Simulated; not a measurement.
# Pr on a Mg site in MgF2: two starts of the same cell (charge +2)

Level of theory: r2SCAN, collinear spin, scalar-relativistic; plane waves to 500 eV (PAW set soft_2), k-mesh 2×2×2.

The host crystal:

```
Mg F
1.0
     4.62186    0.00000    0.00000
     0.00000    4.62186    0.00000
     0.00000    0.00000    3.04637
Mg F
2 4
Direct
  0.50000 0.50000 0.50000
  0.00000 0.00000 0.00000
  0.69708 0.69708 0.00000
  0.80292 0.19708 0.50000
  0.30292 0.30292 0.00000
  0.19708 0.80292 0.50000
```

The dopant sits at (0.500, 0.500, 0.500) in fractions of that cell, in a supercell of 24 atoms (matrix rows [[1,-1,0],[-1,-1,0],[0,1,-2]]). It takes 1 of 8 such atoms, so the crystal is heavily doped. The two runs start Pr with different moments and its neighbours at different distances; then the atoms relax.

```
                                    start  starting moment on Pr (μB)  final moment along the start's (μB)  moment of the cell (μB)  4f electrons (Löwdin, with covalent weight)  nearest neighbours (Å)  gap on the mesh (eV)  carrier in a band of the host
 first (2.15 to 2.25 Å to the neighbours)                           1                                 1.06                     1.00                                          2.1     6 F at 2.09 to 2.15                  1.57                             no
second (2.19 to 2.25 Å to the neighbours)                           2                                 1.06                     1.00                                          2.1     6 F at 2.09 to 2.15                  1.57                             no
```

**Question.** Which start ends lower?

**Answer.** Neither: both end within 0.01 eV, with a moment that matches Pr4+ (4f1).

Caveats: 4f shell without a U, which puts 4f levels too near the Fermi level; open f or d shells may hold a state above the lowest; the supercell is small; the atoms kept the symmetry of the start, so a distorted state could lie lower; a known weakness of the program can leave open 4f or 5f shells on a higher state.

Run times: 8 of the runs behind this took 3.7 to 99 s of wall time each (median 44 s), on 8 threads of Intel Xeon at 2.7 GHz. For example: r2SCAN single point (24 atoms), 4.1 s; r2SCAN cell relaxation (6 atoms), 7.3 s; r2SCAN relaxation (4 runs, 24 atoms), 44 to 99 s each; r2SCAN phonon run, 63 s. Launch command: `dft run input.yaml --threads 8 --pin off --max-ram 14336MiB --backend cpu --events-out ev --progress --plain --runs-dir out`. Each time covers all that its run computed. The machines were shared with other jobs. The program was a development build.
